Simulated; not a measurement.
Runs of the program on EuNiGe3. The structure is tetragonal, space group I4mm (No. 107). The conventional cell has a = 4.332 Å, b = 4.332 Å, c = 9.813 Å, α = 90.00°, β = 90.00°, γ = 90.00°. Eu (site symmetry 4mm) has 12 Ge at 3.17 to 3.30 Å and 5 Ni at 3.38 to 3.42 Å as nearest neighbours. Ge (site symmetry 4mm) has 1 Ni at 2.33 Å as nearest neighbours. Ge (site symmetry 2mm) is surrounded by 2 Ni at 2.37 Å and 2 Ge at 2.70 Å. Around Ni (site symmetry 4mm) lie 5 Ge at 2.33 to 2.37 Å. The cell is a database's computed one.

| task | level | spin | cell | k mesh | cutoff (eV) | points for each segment of the path | gap on the mesh (eV) | pressure (GPa) | moment (μB) | relaxed volume (Å³/atom) | largest force (eV/Å) |
| --- | --- | --- | --- | --- | --- | --- | --- | --- | --- | --- | --- |
| band structure | r2SCAN | non-collinear, ferromagnetic start, SOC | as given | 7 × 7 × 7 | 500 | 14 | none | (b) | (c) | - | 0.08 |
| band structure | revPBE | collinear, ferromagnetic start | as given | 9 × 9 × 9 | 420 | 14 | none | 3.7 | 6.75 | - | (a) |
| relaxation of cell and atoms | RPBE | collinear, ferromagnetic start | relaxed | 9 × 9 × 9 | 420 | - | - | 0.0 | 6.77 | 19.41 | - |
| relaxation of cell and atoms | revPBE | collinear, ferromagnetic start | relaxed | 9 × 9 × 9 | 420 | - | - | 0.0 | 6.77 | 19.24 | 0.01 |

Alike in all rows: potentials or basis built-in PAW; smearing fermi-dirac 0.05 eV.

Problem. Fill in the values left out.

Solution. (a) 0.10; (b) -0.3; (c) 6.73.

Caveats: without U or exact exchange the f levels are misplaced, which can close gaps and shift moments and volumes; the PAW data sets come from PBE, with cores solved anew for the run's functional, which leaves a small shift of forces and pressure; spin-orbit coupling is left out, which moves the levels of the heavy elements (some runs); the plane-wave basis is chosen anew once the cell has moved, so the energies of steps on either side of that aren't comparable (some runs); the magnetic or orbital state may not be the lowest (some runs).

A k mesh can miss the band edges, and rows without SOC leave out spin-orbit coupling on Eu, Ge.

A gap of «none» marks a metal or a gap under the smearing width.

Wall time of the runs with 5 atoms in the input: revPBE band structure, 64 s; revPBE cell relaxation, 2.1 min; RPBE cell relaxation, 2.6 min; r2SCAN band structure with spin-orbit coupling, 11 min. They ran on 2 threads of Intel Xeon 6975P-C (Granite Rapids) or Intel Xeon Platinum 8488C (Sapphire Rapids). Launch command: `dft run input.yaml --threads 2 --pin off --max-ram 5632MiB --backend cpu --events-out ev --progress --plain --runs-dir out`. This isn't a like-for-like benchmark. The hosts were shared, and the program was a development build.
